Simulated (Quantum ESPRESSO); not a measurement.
NaCN:

```xyz
3
Lattice="-1.8428 2.8052 2.4149 1.8428 -2.8052 2.4149 1.8428 2.8052 -2.4149" Properties=species:S:1:pos:R:3 pbc="T T T"
Na    0.0000    0.0000    0.0551
N     1.8428    0.0000    1.7988
C     0.0000    2.8052    0.5609
```

The cell comes from a database or a generator and needn't be the stable form of this composition.

```yaml
Program: Quantum ESPRESSO 7.5
Task: single point
Functional: PBE
Potentials_or_basis: SSSP 1.3 efficiency PBE
Cutoff: 816 eV
Density_cutoff: 6531 eV
k_mesh: 9 × 9 × 9
Occupations: fermi-dirac, width 0.05 eV
Spin: no spin polarisation
```

On this cell: pressure 0.1 GPa; largest force 0.113 eV/Å; band gap on the k mesh 5.31 eV, indirect (least direct gap 5.33 eV).

The same run follows on a disturbed copy (atoms moved at random, drawn with an rms of 0.05 Å):

```
Na N C
1.0
    -1.84283    2.80521    2.41487
     1.84283   -2.80521    2.41487
     1.84283    2.80521   -2.41487
Na N C
1 1 1
Direct
  0.00952 0.02742 0.01254
  0.35789 0.86620 0.49790
  0.60508 0.11620 0.50017
```

What changes?

The energy moves by +6.2 meV/atom; pressure -2.0 GPa; largest force 1.906 eV/Å; band gap on the k mesh 5.16 eV, indirect (least direct gap 5.19 eV).

Forces in eV/Å, atoms in the order of the input:
```
Na  -0.060 -0.013 -0.010
N    0.058 -0.002  1.905
C    0.002  0.015 -1.895
```

Stress tensor (GPa, compression positive):
```
 0.11  0.00  0.04
 0.00  0.14  0.02
 0.04  0.02 -6.38
```

Caveats: an odd mesh through Γ misses points on the zone boundary, where band edges often lie.

Time and hardware: of two timed runs behind this (PBE single point; inputs of 3 atoms), the shorter took 55 s of wall time and the longer 2.4 min, on one thread of Intel Xeon Platinum 8488C (Sapphire Rapids). Launch command: `OMP_NUM_THREADS=1 pw.x -in pw.in > pw.out`. The hosts were shared with other jobs.
